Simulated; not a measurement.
## Straining HfRu

All numbers below come from DFT PBE, scalar-relativistic, plane waves, PAW. Run with 420 eV cutoff, 14×14×14 k-mesh, Gaussian smearing of 0.10 eV, no spin polarisation.

The relaxed crystal:

```yaml
crystal:
  lattice:
    - [3.24817, 0.00000, 0.00000]
    - [0.00000, 3.24817, 0.00000]
    - [0.00000, 0.00000, 3.24817]
  atoms:
    - { symbol: Hf, position: [0.00000, 0.00000, 0.00000] }
    - { symbol: Ru, position: [0.50000, 0.50000, 0.50000] }
```

Deformation: biaxial strain in the a-b plane, with the length and tilt of c and the atoms relaxed, all within the symmetry that the strain leaves. Energies are extrapolated to zero smearing.

Spin–orbit coupling is left out, which can shift energies with elements as heavy as these.

| strain (%) | ΔE (meV/atom) | a (Å) | b (Å) | c (Å) |
| --- | --- | --- | --- | --- |
| -3.0 | 41.3 | 3.151 | 3.151 | 3.315 |
| -2.0 | 17.9 | 3.183 | 3.183 | 3.290 |
| -1.0 | 4.4 | 3.216 | 3.216 | 3.268 |
| +0.0 | 0.0 | 3.248 | 3.248 | 3.248 |
| +1.0 | 4.3 | 3.281 | 3.281 | 3.230 |
| +2.0 | 17.3 | 3.313 | 3.313 | 3.213 |
| +3.0 | 38.4 | 3.346 | 3.346 | 3.197 |

**Question.** What stiffness (1/V) d²E/dε² at zero strain does a cubic fit over all points give?

**Answer.** A cubic fit gives (1/V) d²E/dε² = 828 GPa at zero strain (twice the biaxial modulus).

**Question.** How does the free axis c answer a small strain?

**Answer.** Between the innermost points its strain is -0.60 times the applied one.

Wall times with 2 atoms in the input, where recorded: PBE single point, 3.4 s; PBE cell relaxation (6 runs), 63 to 69 s each. They ran on one thread (processor not recorded). This isn't a like-for-like benchmark. The program was a development build.
